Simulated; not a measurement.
Computed with DFT PBE, scalar-relativistic, plane waves, PAW.

Cutoff 420 eV; k points 10×10×4 on the computed 6-atom cell (Γ-centred); Gaussian smearing, width 0.10 eV; no spin polarisation.

```xyz
6
Lattice="3.4513 0.0000 0.0000 0.0000 3.4513 0.0000 0.0000 0.0000 11.0629" Properties=species:S:1:pos:R:3 pbc="T T T"
Li    0.0000    0.0000    9.1560
Li    0.0000    0.0000    1.9069
Li    0.0000    0.0000    5.5315
Tl    1.7256    1.7256    4.0444
Tl    1.7256    1.7256    7.0186
Cd    1.7256    1.7256    0.0000
```

(1) Is this geometry at equilibrium? Which atom feels the largest force?

(2) Give all forces and the stress.

Spin–orbit coupling is left out, which can shift energies with elements as heavy as these.

Results:

(1) It isn't. Atom 5 (Tl) feels (0.00, 0.00, 1.33) eV/Å, 1.329 eV/Å in size, and symmetry-related atoms feel the same size.

(2)
```
atom Fx Fy Fz
 Li1  0.000  0.000  -0.065
 Li2  0.000  0.000   0.065
 Li3  0.000  0.000   0.000
 Tl4  0.000  0.000  -1.329
 Tl5  0.000  0.000   1.329
 Cd6  0.000  0.000   0.000
```
Stress (GPa, compression positive):
```
-0.85  0.00  0.00
 0.00 -0.85  0.00
 0.00  0.00  0.86
```

Run time: the PBE single point behind this (6 atoms in its input) took 22 s of wall time on one thread (processor not recorded). The program was a development build.
